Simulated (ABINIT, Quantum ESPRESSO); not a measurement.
This is a calculation of SiO2 for ABINIT 10.8.3 (patched build). The cell comes from a database or a generator and needn't be the stable form of this composition.

File run.abi:

```
# Pseudopotentials
pp_dirpath "./"
pseudos "Si.GGA_PBE-JTH.xml, O.GGA_PBE-JTH.xml"

# Structure
acell 3*1.0 Angstrom
rprim
     4.9165578074     0.0000000000     0.0000000000
    -2.4582789037     4.2578639604     0.0000000000
     0.0000000000     0.0000000000     5.4316252501
ntypat 2
znucl 14 8
natom 9
typat 1 1 1 2 2 2 2 2 2
xred
     0.4687982300     0.0000000000     0.6666666667
     0.5312017700     0.5312017700     0.0000000000
     0.0000000000     0.4687982300     0.3333333333
     0.7314397900     0.1445383600     0.4521804000
     0.8554616400     0.5869014300     0.1188470667
     0.4130985700     0.2685602100     0.7855137333
     0.2685602100     0.4130985700     0.2144862667
     0.5869014300     0.8554616400     0.8811529333
     0.1445383600     0.7314397900     0.5478196000

# Plane-wave basis
ecut 23.0
pawecutdg 45.0
pawxcdev 0
pawovlp 30

# k points
kptopt 1
ngkpt 6 6 5
nshiftk 1
shiftk 0.0 0.0 0.0

# Exchange and correlation
ixc 11

# Bands and occupations
nband 30
occopt 3
tsmear 0.05 eV

# SCF cycle
nstep 100
tolvrs 1.0e-9

# Output
iomode 3
prtwf 0
prtden 0
prteig 0
prtebands 0
```

Potentials or basis: JTH PAW PBE v2.0.

Launch:

```sh
$ abinit run.abi > log 2>&1
```

Problem. Translate it to Quantum ESPRESSO 7.5. Potentials or basis there: SSSP 1.3 efficiency PBE, cutoff 748 eV.

Solution. As run (cutoffs and basis follow the program's own potentials, and thresholds, step limits or extra output files can differ):

File pw.in:

```
&CONTROL
  calculation = 'scf'
  prefix = 'pwscf'
  outdir = './tmp'
  pseudo_dir = './pseudo'
  tprnfor = .true.
  tstress = .true.
  disk_io = 'nowf'
/
&SYSTEM
  ibrav = 0
  nat = 9
  ntyp = 2
  ecutwfc = 55
  ecutrho = 440
  nbnd = 33
  occupations = 'smearing'
  smearing = 'fd'
  degauss = 0.00367493
/
&ELECTRONS
  conv_thr = 1.8d-09
  electron_maxstep = 120
  mixing_beta = 0.5
/
ATOMIC_SPECIES
Si    28.0850 Si.pbe-n-rrkjus_psl.1.0.0.UPF
O     15.9990 O.pbe-n-kjpaw_psl.0.1.UPF
CELL_PARAMETERS angstrom
   4.9165578074    0.0000000000    0.0000000000
  -2.4582789037    4.2578639604    0.0000000000
   0.0000000000    0.0000000000    5.4316252501
ATOMIC_POSITIONS crystal
Si     0.4687982300    0.0000000000    0.6666666667
Si     0.5312017700    0.5312017700    0.0000000000
Si     0.0000000000    0.4687982300    0.3333333333
O      0.7314397900    0.1445383600    0.4521804000
O      0.8554616400    0.5869014300    0.1188470667
O      0.4130985700    0.2685602100    0.7855137333
O      0.2685602100    0.4130985700    0.2144862667
O      0.5869014300    0.8554616400    0.8811529333
O      0.1445383600    0.7314397900    0.5478196000
K_POINTS automatic
6 6 5 0 0 0
```

Potentials or basis: SSSP 1.3 efficiency PBE.

Launch:

```console
$ OMP_NUM_THREADS=1 pw.x -in pw.in > pw.out
```

Both were run:

|  | ABINIT | Quantum ESPRESSO |
| --- | --- | --- |
| Pressure | 3.6 GPa | 6.0 GPa |

Pressure is positive in compression.

Wall times with 9 atoms in the input: PBE single point in Quantum ESPRESSO, 2.3 min on one thread of Arm Neoverse V1. The times give a sense of scale. The hosts were shared with other jobs.
